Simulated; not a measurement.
# From a trial cell to the properties of LaAlGe

**What was measured.** A cell as deposited of tetragonal LaAlGe (space group I4_1md), temperature not stated, from the Crystallography Open Database (1991), has a, c = 4.336, 14.828 Å and 23.23 Å³/atom.

The computed numbers are results of PBE, scalar-relativistic (no spin polarisation) in a plane-wave PAW code at 420 eV, Γ-centred 10×10×10 mesh, 0.05 eV Gaussian smearing; PAW files: the program's generated set soft_2.

The chain of runs began from a cell as deposited in COD, expanded in volume.

The first cell, 1 % over the database's volume:

```
La Al Ge
1.0
    -2.17520    2.17520    7.43863
     2.17520   -2.17520    7.43863
     2.17520    2.17520   -7.43863
La Al Ge
2 2 2
Cartesian
  0.0000 0.0000 11.1579
  0.0000 2.1752 0.0000
  0.0000 0.0000 4.9437
  2.1752 0.0000 1.2244
  0.0000 0.0000 2.4696
  0.0000 2.1752 6.1889
```

The steps in volume:

```csv
run,level,k-mesh,kind,V (Å³/atom),P (GPa),E − E(final) (meV/atom),gap on the mesh (eV)
1,PBE,10×10×10,cell and atoms relaxed,23.68,0.0,0.0,metal
```

The cell is relaxed to zero pressure at this level.

The final structure (symmetry read at 0.01 Å). The structure is tetragonal, space group I4_1md (No. 109). The conventional cell has a = 4.374 Å, b = 4.374 Å, c = 14.852 Å, α = 90.00°, β = 90.00°, γ = 90.00°. La (site symmetry 2mm) is surrounded by 6 Al at 3.30 to 3.33 Å and 6 Ge at 3.30 to 3.33 Å. Al (site symmetry 2mm) has 3 Ge at 2.48 to 2.51 Å as nearest neighbours. Around Ge (site symmetry 2mm) lie 3 Al at 2.48 to 2.51 Å. (Shells end 15 % past the nearest neighbour.)

```json
{"atom": "La", "site": "4a", "symmetry": "2mm.", "x": "0.5000", "y": "0.5000", "z": "0.9994"}
{"atom": "Al", "site": "4a", "symmetry": "2mm.", "x": "0.0000", "y": "0.0000", "z": "0.0829"}
{"atom": "Ge", "site": "4a", "symmetry": "2mm.", "x": "0.0000", "y": "0.0000", "z": "0.9160"}
```

- At the final geometry the gap, band path included, is zero (metallic).
- The equation of state gives B0 = 69 GPa and B0′ = 5.2.
- Against the elements' standard states, run alike and uncorrected, the formation energy is -0.71 eV/atom.
- The runs in the table took roughly 3 core-minutes.

**Against experiment.** PBE gives 4.374, 14.852 Å and 23.68 Å³/atom, +1.9 % in volume (+0.6 % in length) from the database's cell. PBE usually overestimates volumes by a few per cent.

No spin–orbit coupling, a notable omission for heavy elements.

Hardware used for the timed runs behind this: 4 threads of AMD EPYC 7R43 (Zen 3). The hosts were shared with other jobs. The program was a development build.
